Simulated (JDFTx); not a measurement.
The system is HfS2.

```
Hf S
1.0
     3.63966    0.00000    0.00000
    -1.81983    3.15204    0.00000
     0.00000    0.00000    6.05556
Hf S
1 2
Direct
  0.00000 0.00000 0.00000
  0.33333 0.66667 0.23605
  0.66667 0.33333 0.76395
```

The cell is a database's computed one.

Base run:

```yaml
Program: JDFTx 1.7.0 (patched build)
Functional: PBE
Potentials_or_basis: PseudoDojo-SR-PBE-0.5-standard
Cutoff: 789 eV
Density_cutoff: 6313 eV
k_mesh: 8 × 8 × 5
Occupations: fermi-dirac, width 0.05 eV
Spin: no spin polarisation
```

Its results: band gap on the k mesh 1.23 eV, indirect (least direct gap 1.94 eV); pressure 1.7 GPa; largest force 0.197 eV/Å.

Task: The run is repeated on the same cell with these changes: functional from PBE to PBEsol; potentials or basis from PseudoDojo-SR-PBE-0.5-standard to PseudoDojo-SR-PBEsol-0.4.1-standard. What comes out?

Result: Band gap on the k mesh 1.14 eV, indirect (least direct gap 1.86 eV); pressure -1.6 GPa; largest force 0.042 eV/Å.

Caveats: spin-orbit coupling is left out, which moves the levels of the heavy elements; an odd mesh through Γ misses points on the zone boundary, where band edges often lie; this functional lacks dispersion, which binds the layers, so the pressure and a relaxed spacing across them are unreliable; the empty levels aren't tightly converged (some runs).

Wall-clock times with 3 atoms in the input: PBEsol single point, 2.8 min; PBE single point, 2.8 min. They ran on one thread of Arm Neoverse V1. Launch command: `jdftx -c 1 -i HfS2.in -o HfS2.out`. The times give a sense of scale, and aren't a controlled comparison. The hosts were shared with other jobs.
